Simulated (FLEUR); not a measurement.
AlP under changes of volume

One of the cells (20.246 Å³/atom); the others are scaled copies at fixed shape and fractional positions:

```
P Al
1.0
     0.00000    2.72550    2.72550
     2.72550    0.00000    2.72550
     2.72550    2.72550    0.00000
P Al
1 1
Direct
  0.75000 0.75000 0.75000
  0.00000 0.00000 0.00000
```

| Quantity | Value |
| --- | --- |
| Program | FLEUR MaX-R8.1 (later development tree) |
| Functional | PBEsol |
| Potentials or basis | all-electron |
| Basis | FLAPW |
| Kmax | 4.9 1/bohr |
| k mesh | 8 × 8 × 8 |
| Occupations | fermi-dirac, width 0.05 eV |
| Spin | no spin polarisation |

```csv
volume (Å³/atom),energy over the lowest point (meV/atom),gap on the mesh (eV)
19.031,29.64,1.30
19.436,14.34,1.35
20.246,0.00,1.43
21.056,3.98,1.51
21.461,?,?
```

What does the run at 21.461 Å³/atom give?

Energy over the lowest point 11.77 meV/atom; gap on the mesh 1.54 eV.

Worked out: A Birch-Murnaghan fit of order 2 (a polynomial in V^(-2/3)) to the other rows has its minimum at 20.45 Å³/atom with B0 = V·E''(V) = 87 GPa. It gives 11.80 meV/atom at 21.461 Å³/atom, against the run's 11.77. A straight line through the other rows of the gap, of slope 2.05 eV per unit of ln V, extrapolates to 1.55 eV, against the run's 1.54.

Energies are extrapolated to zero smearing.

A mesh can miss the band edges.

Run times: 5 timed runs behind this (PBEsol equation of state; inputs of 2 atoms) took 68 to 88 s of wall time each (median 77 s), on one thread of Arm Neoverse V2. Launch command: `inpgen -f crystal.txt -profile fastHighL; fleur_MPI`. The hosts were shared with other jobs, which can slow a run.
